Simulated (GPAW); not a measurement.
A run of GPAW 26.7.0 is set up as follows.

The input run.py:

```python
from ase.dft.bandgap import bandgap
from ase.io import read, write
from ase.units import GPa
from gpaw import GPAW, PW

atoms = read('NaTiO2.xyz')

calc = GPAW(mode=PW(600),
            xc='PBE',
            kpts={'size': (8, 8, 8), 'gamma': True},
            occupations={'name': 'fermi-dirac', 'width': 0.05},
            nbands=29,
            maxiter=120,
            txt='gpaw.txt')
atoms.calc = calc
energy = atoms.get_potential_energy()
forces = atoms.get_forces()
stress = atoms.get_stress()
calc.write('gs.gpw')
write('result.traj', atoms)
print(f'Energy: {energy:.6f} eV')
print('Forces (eV/A):')
print(forces.round(4))
print('Stress (GPa):', (stress / GPa).round(3))
print('Fermi level:', round(calc.get_fermi_level(), 4), 'eV')
print(f'Gap: {bandgap(calc)[0]:.4f} eV, direct: {bandgap(calc, direct=True)[0]:.4f} eV')
```

The input NaTiO2.xyz:

```xyz
4
Lattice="1.5065914500 0.8698309792 5.3990454898 -1.5065914500 0.8698309792 5.3990454898 0.0000000000 -1.7396619584 5.3990454898" Properties=species:S:1:pos:R:3 pbc="T T T"
Ti     0.0000000000      0.0000000000      8.0985682347
Na     0.0000000000      0.0000000000      0.0000000000
O      0.0000000000      0.0000000000      3.8257051624
O      0.0000000000      0.0000000000     12.3714313070
```

Potentials or basis: GPAW PAW data sets (gpaw-data 1.2.1), pw.

Launch:

```console
$ OMP_NUM_THREADS=1 python run.py
```

Question: Estimate the largest force.

Answer: 0.264 eV/Å.

Question: Predict the pressure.

Answer: -2.1 GPa.

Forces in eV/Å, atoms in the order of the input:
```
Ti   0.000  0.000  0.000
Na   0.000  0.000  0.000
O    0.000  0.000  0.264
O    0.000  0.000 -0.264
```

Caveat: the cutoff is short for stress and forces, so pressures can be off by a GPa or more; an odd number of electrons without spin polarisation forces a metal; a magnetic or distorted state may lie lower; semilocal functionals often make such compounds metallic where correlation or magnetic order opens a gap, which also shifts bond lengths; the program warned that so skewed a cell can give wrong results.

Time and hardware: a run of the PBE single point behind this (4 atoms in its input) took 2.9 min on one thread of Arm Neoverse V1. The host was shared, so the time is rough.
